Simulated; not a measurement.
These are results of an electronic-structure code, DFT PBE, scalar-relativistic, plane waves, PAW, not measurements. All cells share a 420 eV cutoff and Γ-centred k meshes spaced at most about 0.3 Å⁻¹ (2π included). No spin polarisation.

Each guess is relaxed in cell and atoms at zero pressure, on a coarse mesh first where it starts far from rest and then on a converged one. The steps can't lower the symmetry of the start, but it can rise. Energies are static (0 K, no zero-point motion).

This guess for NaH isn't its lowest structure:

```
Na H
1.0
     1.94766    1.12448    6.34177
    -1.94766    1.12448    6.34177
     0.00000   -2.24896    6.34177
Na H
2 2
Direct
  0.73626 0.73626 0.73626
  0.60558 0.60558 0.60558
  0.00000 0.00000 0.00000
  0.47252 0.47252 0.47252
```

Task: Where does the relaxation end?

Result: R3m at 20.8 Å³/atom → R3m at 16.4 Å³/atom. Conventional cell: a = 3.526 Å, c = 18.317 Å. Around Na on its first site lie 3 H at 2.25 Å and 3 H at 2.80 Å; Na on its second site has 1 H at 2.15 Å and 3 H at 2.31 Å; H on its first site is surrounded by 3 Na at 2.31 Å and 3 Na at 2.80 Å; H on its second site is surrounded by 4 Na at 2.15–2.25 Å.

```xyz
4
Lattice="1.7630 1.0178 6.1057 -1.7630 1.0178 6.1057 0.0000 -2.0357 6.1057" Properties=species:S:1:pos:R:3 pbc="T T T"
Na    0.0000    0.0000    4.4326
Na    0.0000    0.0000    7.4430
H     0.0000    0.0000    0.2522
H     0.0000    0.0000    9.5895
```

Task: Compare it with the lowest NaH structure at this level.

Result: It lies 74 meV/atom above the lowest of the 12 forms computed, a structure that the Crystallography Open Database (COD) lists, of the rock salt type. Space group Fm-3m (No. 225), cubic, a = 4.832 Å. Around Na lie 6 H at 2.42 Å; H has 6 Na at 2.42 Å. That form has 14.1 Å³/atom and a gap of 3.76 eV on its mesh; the guess's end has 3.26 eV. Counting H atoms around Na (those within 1.25 times the shortest such distance or 1.15 times the sum of covalent radii; a plus sign parts nearer from farther groups; a slash parts the counts of unlike sites), the guess's end has Na 4/3+3 and the lowest form has Na 6. Shaken at random and relaxed again, the guess's end falls into a cell with space group P6_3/mmc (No. 194), 49 meV/atom lower, so it is a saddle point or a shallow minimum.

Kohn–Sham gaps at this level usually fall short of measured ones. With hydrogen, zero-point motion can shift such differences by 10 meV/atom or more. Some structure types and database cells were kept out of the candidates from the start, so a known form may be missing.
